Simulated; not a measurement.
**W₂B**

The computed numbers are results of PBE, scalar-relativistic (no spin polarisation) in a plane-wave PAW code at 420 eV, 8×8×8 k-mesh, Gaussian smearing of 0.05 eV. The datasets are the program's generated set soft_2.

```yaml
crystal:
  lattice:
    - [-2.79127, 2.79127, 2.39373]
    - [2.79127, -2.79127, 2.39373]
    - [2.79127, 2.79127, -2.39373]
  atoms:
    - { symbol: B, position: [0.25000, 0.25000, 0.00000] }
    - { symbol: B, position: [0.75000, 0.75000, 0.00000] }
    - { symbol: W, position: [0.67055, 0.17055, 0.84111] }
    - { symbol: W, position: [0.17055, 0.32945, 0.50000] }
    - { symbol: W, position: [0.32945, 0.82945, 0.15889] }
    - { symbol: W, position: [0.82945, 0.67055, 0.50000] }
```

The chain of runs began from a cell as deposited in COD, expanded in volume.

Cell and atoms are those of this level's equilibrium.

The cell has space group I4/mcm (read at 0.01 Å). In it the stress is 0.00, 0.00, 0.03, 0.00, 0.00, 0.00 GPa and the largest force component 0.001 eV/Å. Each change below starts from this cell, without further relaxation. Stress is in GPa, positive in compression, in the order xx, yy, zz, yz, xz, xy; energies are counted from the cell above and are free energies with the smearing's entropy, which match forces and stress in a metal.

Problem. What happens when atom 1 (B) is moved by 0.08 Å along y?

Solution. The energy changes by 38.5 meV per cell, and the force on it along the shift is -0.960 eV/Å (−F/u = 12.00 eV/Å²). Stress: 0.11, 0.34, 0.30, 0.00, 0.05, 0.00.
| atom | Fx (eV/Å) | Fy | Fz |
| --- | --- | --- | --- |
| B1 | 0.000 | -0.960 | 0.000 |
| B2 | 0.000 | -0.022 | 0.000 |
| W3 | -0.128 | 0.212 | 0.154 |
| W4 | 0.128 | 0.212 | -0.154 |
| W5 | -0.148 | 0.279 | -0.187 |
| W6 | 0.148 | 0.279 | 0.187 |
In a harmonic crystal the energy would rise by −½F·u = ½ × 12.00 × 0.08² eV = 38.4 meV, which matches.

Problem. What happens when atom 5 (W) is moved by 0.12 Å along x?

Solution. The energy changes by 117.6 meV per cell, and the force on it along the shift is -1.978 eV/Å (−F/u = 16.48 eV/Å²). Stress: 0.52, 1.49, -0.43, 0.00, 0.00, 0.63.
```tsv
atom	Fx (eV/Å)	Fy	Fz
B1	0.298	-0.190	0.246
B2	0.298	-0.190	-0.246
W3	0.560	0.375	0.000
W4	0.449	-0.085	0.000
W5	-1.978	0.047	0.000
W6	0.372	0.043	0.000
```
In a harmonic crystal the energy would rise by −½F·u = ½ × 16.48 × 0.12² eV = 118.7 meV, which matches.

Problem. What stress follows from an engineering strain of 1 % in yy, atoms carried along?

Solution. -1.90, -5.22, -2.39, 0.00, 0.00, 0.00 GPa; the energy changes by 12.4 meV per cell.
```tsv
atom	Fx (eV/Å)	Fy	Fz
B1	0.000	0.000	0.000
B2	0.000	0.000	0.000
W3	-0.042	0.025	0.000
W4	0.042	0.025	0.000
W5	0.042	-0.025	0.000
W6	-0.042	-0.025	0.000
```
The change of the stress over the strain gives a clamped-atom stiffness of about 522 GPa for this component, a secant value that lies under the elastic constant in tension and over it in compression, by several per cent for each per cent of strain.
In a harmonic crystal the energy would rise by V(½Cε² − σ₀ε), with σ₀ the stress of the unstrained cell, = 12.2 meV, which matches.

Problem. What stress follows from an engineering strain of 1 % in xz, atoms carried along?

Solution. 0.03, -0.01, 0.08, 0.00, -1.48, 0.00 GPa; the energy changes by 3.4 meV per cell.
```
atom  Fx (eV/Å)      Fy      Fz
  B1      0.000   0.002   0.000
  B2      0.000  -0.002   0.000
  W3     -0.005  -0.003   0.052
  W4      0.005  -0.003  -0.052
  W5      0.005   0.003  -0.052
  W6     -0.005   0.003   0.052
```
The change of the stress over the strain gives a clamped-atom stiffness of about 148 GPa for this component.
In a harmonic crystal the energy would rise by V(½Cε² − σ₀ε), with σ₀ the stress of the unstrained cell, = 3.5 meV, which matches.

Problem. All atoms and the cell are disturbed at random:
```
CELL_PARAMETERS angstrom
-2.78769 2.78327 2.41198
2.76238 -2.73511 2.32631
2.80886 2.75628 -2.35582
ATOMIC_POSITIONS crystal
B 0.25124 0.25521 0.00330
B 0.75383 0.74718 0.99542
W 0.66961 0.17472 0.83402
W 0.16141 0.32876 0.50231
W 0.33418 0.81775 0.15306
W 0.82973 0.67638 0.51189
```
Give the energy change, the stress and the forces.

Solution. 188.9 meV per cell; stress 7.59, 7.27, 8.70, -3.29, 2.42, -1.74 GPa.
| atom | Fx (eV/Å) | Fy | Fz |
| --- | --- | --- | --- |
| B1 | -0.321 | 0.395 | -0.307 |
| B2 | 0.533 | 0.067 | 0.040 |
| W3 | 0.003 | 0.465 | -0.796 |
| W4 | -0.566 | 0.111 | 0.626 |
| W5 | 1.433 | -0.566 | 0.271 |
| W6 | -1.082 | -0.473 | 0.166 |

Problem. All atoms and the cell are disturbed at random:
```xyz
6
Lattice="-2.7986 2.7875 2.3672 2.7642 -2.7985 2.3400 2.7977 2.7976 -2.3801" Properties=species:S:1:pos:R:3 pbc="T T T"
B    -0.0436   -0.0371    1.0575
B     0.0135   -0.0997    3.5084
W     0.8849    3.9146   -0.1011
W     1.8802    1.0185    0.0280
W     1.8386   -1.0012    2.4540
W     0.9187    1.7670    2.4147
```
Give the energy change, the stress and the forces.

Solution. 1258.7 meV per cell; stress 10.18, 16.25, 18.56, -3.56, 1.67, -2.99 GPa.
| atom | Fx (eV/Å) | Fy | Fz |
| --- | --- | --- | --- |
| B1 | 0.522 | 0.789 | 1.242 |
| B2 | -1.103 | 3.150 | -0.056 |
| W3 | 1.821 | -5.155 | 3.550 |
| W4 | -0.948 | -1.665 | -0.670 |
| W5 | 0.433 | 1.602 | -3.056 |
| W6 | -0.724 | 1.280 | -1.010 |

No spin–orbit coupling, a notable omission for heavy elements.

Time and hardware: 7 timed runs behind this (PBE single point; inputs of 6 atoms) took 3.8 to 28 s of wall time each (median 14 s), on 4 threads of Arm Neoverse V2. Launch command: `dft run input.yaml --threads 4 --pin off --max-ram 7168MiB --backend cpu --events-out ev --progress --plain --runs-dir out`. The hosts were shared, and the program was a development build.
